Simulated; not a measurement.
# Stress against strain in NaH

```xyz
2
Lattice="0.0000 2.4400 2.4400 2.4400 0.0000 2.4400 2.4400 2.4400 0.0000" Properties=species:S:1:pos:R:3 pbc="T T T"
Na    0.0000    0.0000    0.0000
H     2.4400    2.4400    2.4400
```

Atom numbers follow the list: Na1, H2.

The cell is COD entry 9008680, as deposited and not checked against the literature; nothing was relaxed.

Level of theory: DFT, PBEsol, all-electron LAPW, scalar-relativistic.

Sampling and basis: a Γ-centred 9×9×9 k mesh, Fermi–Dirac smearing of 0.03 eV, basis error target 1 meV/atom, no spin polarisation.

The strain is applied along the Cartesian axes of the cell as listed (the other components stay zero). Fractional coordinates are held (clamped ions).

σ is the change of stress from the unstrained cell, whose pressure is -1.19 GPa (positive in compression); in σ tension is positive, so slopes are stress–strain coefficients at that pressure.

Only quantities that a quadratic follows smoothly over the whole series are listed; rougher ones are left out.

| εxx = εyy | σzz (GPa) | σxx (GPa) |
| --- | --- | --- |
| -0.0200 | -0.43 | -1.08 |
| -0.0100 | -0.21 | -0.51 |
| 0.0000 | 0.00 | 0.00 |
| 0.0200 | 0.40 | 0.85 |

Q: Fit the series and read off the stiffness at zero strain.

A: Least-squares fits y = p0 + p1 x + p2 x² to the rows give σzz (GPa): p1 = 20.7, p2 = -39; σxx (GPa): p1 = 48.2, p2 = -290. So 2 C12 = 21 GPa and C11 + C12 = 48 GPa.

Q: One run, at εxx = εyy = 0.0100, is withheld. Predict its row.

A: The fits give 0.20, 0.45; the run gave 0.20, 0.45.

Time and hardware: 5 timed runs behind this (inputs of 2 atoms) took 3.8 to 4.5 s of wall time each (median 4.2 s), on one thread of Arm Neoverse V1. Launch command: `dft run input.yaml --threads 1 --pin off --max-ram 3072MiB --backend cpu --events-out ev --progress --plain --runs-dir out`. The hosts were shared, and the program was a development build.
